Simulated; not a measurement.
## Na2Te

```
Na Te
1.0
     0.00000    3.63298    3.63298
     3.63298    0.00000    3.63298
     3.63298    3.63298    0.00000
Na Te
2 1
Direct
  0.25000 0.25000 0.25000
  0.75000 0.75000 0.75000
  0.00000 0.00000 0.00000
```

Atoms are numbered in the order listed.

The conventional cell has a = 7.266 Å, b = 7.266 Å, c = 7.266 Å, α = 90.00°, β = 90.00°, γ = 90.00°. Na (atom 1) has 4 Te at 3.15 Å as nearest neighbours. Around Te (atom 3) lie 8 Na at 3.15 Å.

Structure from Materials Project entry mp-2784 (possibly hypothetical), not relaxed further.

Spin–orbit coupling is left out, though it moves levels of the heavy atoms by tenths of an eV or more.

Levels of theory: DFT, LDA, all-electron LAPW, scalar-relativistic; DFT, LDA, PAW with the program's default frozen-core files, scalar-relativistic.

For LAPW: a Γ-centred 7×7×7 k mesh, Fermi–Dirac smearing of 0.01 eV, basis error target 1 meV/atom, no spin polarisation. PAW takes a cutoff of 420 eV at this cell (files made with PBE, cores remade for this functional). The runs share mesh, smearing and spin set-up. Values come from LAPW unless marked.

* Pressure at this cell: -1.28 GPa
* Band gap: 1.89 eV, direct at Γ
* Volume per atom: 31.97 Å³

Q: Give the computed value. Löwdin charges (with 0.08 e of the cell spilling out of the atomic basis, so their sizes and signs hang on that basis).

A: Na1 0.58, Te3 -1.08 e.

Q: Predict this quantity. Bader charges (from the PAW run).

A: Na1 +0.78, Te3 -1.56 e.

Cost: of two timed runs behind this (inputs of 3 atoms), the shorter needed 20 s of wall time and the longer 21 s, on one thread (processor not recorded). Launch command: `dft run input.yaml --threads 1 --pin off --max-ram 4096MiB --backend cpu --events-out ev --progress --plain --runs-dir out`. The program was a development build.
